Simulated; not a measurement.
# LaSe: response to a displaced atom

LaSe is deformed so: atom 1 (La) moved by (0.115, 0.115, 0.115) Å. What stress and forces result, by LAPW, PAW and all-electron datasets made for the crystal?

Program: an electronic-structure code. Level of theory: DFT r²SCAN, scalar-relativistic. These are calculated values, not measurements.

## (1) The starting structure

Symmetry: Fm-3m, No. 225, cubic system. The conventional cell has a = 6.103 Å, b = 6.103 Å, c = 6.103 Å, α = 90.00°, β = 90.00°, γ = 90.00°. La (site symmetry m-3m) is surrounded by 6 Se at 3.05 Å. Around Se (site symmetry m-3m) lie 6 La at 3.05 Å.

As a file:

```cif
data_structure
_symmetry_space_group_name_H-M 'Fm-3m'
_symmetry_Int_Tables_number 225
_cell_length_a 6.1029
_cell_length_b 6.1029
_cell_length_c 6.1029
_cell_angle_alpha 90.000
_cell_angle_beta 90.000
_cell_angle_gamma 90.000
_cell_volume 227.30
loop_
_atom_site_label
_atom_site_type_symbol
_atom_site_symmetry_multiplicity
_atom_site_Wyckoff_symbol
_atom_site_fract_x
_atom_site_fract_y
_atom_site_fract_z
_atom_site_occupancy
La1 La 4 a 0.00000 0.00000 0.00000 1
Se1 Se 4 b 0.50000 0.00000 0.00000 1
```

The file gives the conventional cell by its symmetry; the runs use the cell typed in the input.

Atoms are numbered in the order of the input: La1, Se2.

## (2) After the deformation

Space group Fm-3m before, R3m after.

## (3) Full-potential LAPW

File input.yaml:

```yaml
crystal:
  lattice:
    - [0.0, 3.0514450578, 3.0514450578]
    - [3.0514450578, 0.0, 3.0514450578]
    - [3.0514450578, 3.0514450578, 0.0]
  atoms:
    - { symbol: La, position: [0.0189205438, 0.0189205438, 0.0189205438] }
    - { symbol: Se, position: [0.5, 0.5, 0.5] }
kpoints:
  mp_grid: { grid: [12, 12, 12] }
scf:
  occupations: { method: fermi_dirac, width: 0.08 }
hamiltonian:
  xc: r2scan
  pseudopotentials: { kind: all_electron, lapw: { basis_error: 0.0005 } }
output:
  forces: true
  stress: true
  eigenvalues: true
```

On the command line:

```bash
dft run input.yaml --threads 1 --pin off --max-ram 2048MiB --backend cpu --events-out ev --progress --plain --runs-dir out
```

What it wrote (excerpt; [...] marks lines left out):

```text
LAPW: plane waves up to 7.270 Å⁻¹, error target 5.0e-4 eV per atom; small_component_spin mean_spin; Se in spheres of 1.450 Å, 24 of its electrons in bands, Dirac shells []; La in spheres of 1.490 Å, 29 of its electrons in bands, Dirac shells []
[...]
Pseudopotentials: kind: all_electron
Pseudopotential: La, LAPW, valence charge 29, Koelling and Harmon's equation, gaussian nucleus
Pseudopotential: Se, LAPW, valence charge 24, Koelling and Harmon's equation, gaussian nucleus
Functional definition: r2SCAN
[...]
Crystal: 2 atoms, lattice volume = 56.826 Å³
Basis set: ecut = 201.3664635808348 eV, 339 PW (Γ), exchange–correlation at level 3
Bands: 32, of which v1, the nominal top of the filled ones, is band 27 counted from 1 (26 counted from 0)
Symmetry: 6 space group operations
Space group: R3m (ITA 160), of the structure as read, at distance tolerance 3.8e-5 Å
k-points: 189 of 1728 (time reversal used)
[...]
SCF iter   1: F=—  HF=-297278.446948 eV  |F-HF|=—  |Δ(HF+E_count)|=         —  Δρ=1.89e-2  dr2=4.49e-1  dr2_τ=7.89e-2  ethr=8.46e-4  ⟨swp⟩=2.0  Hψ=38818  notcnv=0
[...]
the basis was enlarged: its passes take 4.6 MiB over the memory plan, 1 of 1 planned eigensolver slots
[...]
the estimated basis errors exceed what lapw.basis_error allows. The state is to be solved again on a larger basis, with plane waves up to 210.647 eV (201.366 eV so far)
[...]
the basis was enlarged: its passes take 1.5 MiB over the memory plan, 1 of 1 planned eigensolver slots
[...]
SCF iter   2: F=-297278.516248 eV  HF=-297278.516248 eV  |F-HF|=1.12e-8  |Δ(HF+E_count)|=   7.89e-6  Δρ=1.99e-6  dr2=2.31e-9  dr2_τ=7.28e-9  ethr=4.35e-12  ⟨swp⟩=2.2  Hψ=33689  notcnv=0
[...]
the run goes on from the SCF that solved its state again
SCF converged after 13 iterations
Free energy (F): -297278.516248 eV
[...]
E sigma→0 (E₀):  -297278.503719 eV
Entropy (-TS):   -0.025059 eV (-12.529 meV/atom)
Fermi energy:    14.342914 eV
[...]
--- Forces (eV/Å), atoms counted from 1 ---
  atom   1  La    -0.68700089    -0.68700089    -0.68700089
  atom   2  Se     0.68700212     0.68700212     0.68700212
[...]
--- Stress (GPa, compression-positive) ---
        1.197975      -0.278720      -0.278720
       -0.278720       1.197975      -0.278720
       -0.278720      -0.278720       1.197975
  P = ⅓ Tr σ = 1.1980 GPa (11.980 kbar)
--- Band table (eV; the first three rows and the last of 189) ---
[...]
```

Run time: 92 s. Hardware: 1 thread, shared host.

This run gives: pressure 1.20 GPa; no gap; largest force 1.190 eV/Å.

## (4) PAW with frozen cores

Edit input.yaml of step 3 so:

```diff
@@ -14,3 +14,3 @@
   xc: r2scan
-  pseudopotentials: { kind: all_electron, lapw: { basis_error: 0.0005 } }
+  pseudopotentials: { kind: paw }
 output:
@@ -19 +19,2 @@
   eigenvalues: true
+  efg: { contact_densities: true }
```

On the command line:

```bash
dft run input.yaml --threads 1 --pin off --max-ram 2048MiB --backend cpu --events-out ev --progress --plain --runs-dir out
```

What it wrote (excerpt; [...] marks lines left out):

```text
La: output.efg is read without spin–orbit coupling, which moves field gradients at and beside such atoms by some per cent and up to a factor of two; PAW files take it under magnetization.noncollinear and magnetization.spin_orbit
[...]
Pseudopotentials: kind: paw
Pseudopotential: La, paw, valence charge 11, recommended cutoff 500 eV (meta_gga)
Pseudopotential: Se, paw, valence charge 16, recommended cutoff 500 eV (meta_gga)
[... 1 set-up line as earlier in the session ...]
[...]
Crystal: 2 atoms, lattice volume = 56.826 Å³
Basis set: ecut = 500 eV, 1459 PW (Γ), exchange–correlation on 128×128×128 points (64 copies of the dense FFT grid, shifted against one another)
Bands: 18, of which v1, the nominal top of the filled ones, is band 14 counted from 1 (13 counted from 0)
[... 2 set-up lines as earlier in the session ...]
[...]
  atom   1  La    -0.68658857    -0.68658857    -0.68658857
  atom   2  Se     0.68652274     0.68652274     0.68652274
[...]
--- Stress (GPa, compression-positive) ---
        1.181204      -0.278180      -0.278180
       -0.278180       1.181204      -0.278180
       -0.278180      -0.278180       1.181204
  P = ⅓ Tr σ = 1.1812 GPa (11.812 kbar)
--- PAW observables at the nuclei: V_zz in 10²¹ V/m², potentials from the cell's mean, atoms counted from 1 ---
  atom   1  La V_zz =    +0.918895   η = 0.0000   by run symmetry: allowed
            electrostatic potential = -9874.932524 V   contact ρ = 2245781.662996 e/Å³
  atom   2  Se V_zz =    +0.398937   η = 0.0000   by run symmetry: allowed
            electrostatic potential = -4714.639436 V   contact ρ = 262647.935005 e/Å³
--- Band table (eV; the first three rows and the last of 189) ---
  k-point 0: bands = ["-37.4170", "-37.4170", "-37.4087", "-37.4079", "-37.4079", "-22.5144", "-5.7069", "-5.6902", "-5.6902", "-2.7565", "8.6378", "8.6442", "8.6442", "12.2611", "12.2611", "12.4101", "13.2236", "13.2236"]
[...]
```

Run time: 23 s. Hardware: 1 thread, shared host.

Read from it: pressure 1.18 GPa; no gap; largest force 1.189 eV/Å; Vzz La1 0.92 (η = 0.00), Se2 0.40 (η = 0.00) (10²¹ V/m²).

## (5) Datasets made for this crystal

Edit input.yaml of step 4 so:

```diff
@@ -14,3 +14,3 @@
   xc: r2scan
-  pseudopotentials: { kind: paw }
+  pseudopotentials: { kind: all_electron, datasets: crystal }
 output:
```

On the command line:

```bash
dft run input.yaml --threads 1 --pin off --max-ram 2048MiB --backend cpu --events-out ev --progress --plain --runs-dir out
```

What it wrote (excerpt; [...] marks lines left out):

```text
[...]
band count auto-derived: 22 (N_el = 17.0; filled up to band 9; 13 by the electrons, moments and atoms)
La: output.efg is read without spin–orbit coupling, which moves field gradients at and beside such atoms by some per cent and up to a factor of two; PAW files take it under magnetization.noncollinear and magnetization.spin_orbit
[...]
[... 1 set-up line as earlier in the session ...]
Pseudopotential: La, paw, valence charge 11, recommended cutoff 260 eV (normal), Koelling and Harmon's equation, gaussian nucleus
Pseudopotential: Se, paw, valence charge 6, recommended cutoff 260 eV (normal), Koelling and Harmon's equation, gaussian nucleus
[... 1 set-up line as earlier in the session ...]
[...]
Crystal: 2 atoms, lattice volume = 56.826 Å³
Basis set: ecut = 260 eV, 537 PW (Γ), exchange–correlation on 96×96×96 points (27 copies of the dense FFT grid, shifted against one another)
[...]
  atom   1  La    -0.68732737    -0.68732737    -0.68732737
  atom   2  Se     0.68732743     0.68732743     0.68732743
[...]
--- Stress (GPa, compression-positive) ---
        1.200675      -0.278891      -0.278891
       -0.278891       1.200675      -0.278891
       -0.278891      -0.278891       1.200675
  P = ⅓ Tr σ = 1.2007 GPa (12.007 kbar)
--- PAW observables at the nuclei: V_zz in 10²¹ V/m², potentials from the cell's mean, atoms counted from 1 ---
  atom   1  La V_zz =    +0.933876   η = 0.0000   by run symmetry: allowed
            electrostatic potential = -9875.500177 V   contact ρ = 2242678.471939 e/Å³
  atom   2  Se V_zz =    +0.404274   η = 0.0000   by run symmetry: allowed
            electrostatic potential = -4714.725819 V   contact ρ = 262537.273840 e/Å³
--- Band table (eV; the first three rows and the last of 189) ---
  k-point 0: bands = ["-20.2931", "-3.4872", "-3.4706", "-3.4706", "-0.5363", "10.8560", "10.8623", "10.8623", "14.4781", "14.4781", "14.6279", "15.4410", "15.4410", "15.6495", "15.6696", "16.2704", "16.2704", "16.2709", "16.7579", "16.7579"]
[...]
```

It took 57 s on 1 thread, shared host.

Result: pressure 1.20 GPa; no gap; largest force 1.190 eV/Å; Vzz La1 0.93 (η = 0.00), Se2 0.40 (η = 0.00) (10²¹ V/m²).

## (6) Side by side

Stress (GPa, compression positive):

```
          method    xx    yy    zz     yz     xz     xy
            LAPW  1.20  1.20  1.20  -0.28  -0.28  -0.28
             PAW  1.18  1.18  1.18  -0.28  -0.28  -0.28
crystal datasets  1.20  1.20  1.20  -0.28  -0.28  -0.28
```

Forces (eV/Å):

```csv
atom,LAPW x,LAPW y,LAPW z,PAW x,PAW y,PAW z,crystal datasets x,crystal datasets y,crystal datasets z
La1,-0.687,-0.687,-0.687,-0.687,-0.687,-0.687,-0.687,-0.687,-0.687
Se2,0.687,0.687,0.687,0.687,0.687,0.687,0.687,0.687,0.687
```

| method | pressure (GPa) | largest force (eV/Å) | Vzz La1 (10²¹ V/m²) | Vzz Se2 (10²¹ V/m²) | SCF cycles, all passes | time |
| --- | --- | --- | --- | --- | --- | --- |
| LAPW | 1.20 | 1.190 | – | – | 13 | 92 s |
| PAW | 1.18 | 1.189 | 0.92 | 0.40 | 7 | 23 s |
| crystal datasets | 1.20 | 1.190 | 0.93 | 0.40 | 11 | 57 s |

## (7) Results

| quantity | value |
| --- | --- |
| pressure | LAPW 1.20, PAW 1.18, crystal datasets 1.20 GPa |
| largest shear or deviatoric stress (LAPW) | 0.28 GPa |
| force on La1 along the move | -1.190 eV/Å |

The force on La1 points against the move, a stiffness of 5.95 eV/Å² with all periodic images moving together. No run of the undeformed cell stands beside it, so the pressure holds what the given cell had before the change. PAW: stress within 0.02 GPa of LAPW, forces within 1 meV/Å. Crystal datasets: stress within 0.01 GPa of LAPW, forces within 1 meV/Å. Spin-orbit coupling is left out, though the cell holds La; in elements this heavy it can shift bands and gaps by tenths of an eV.
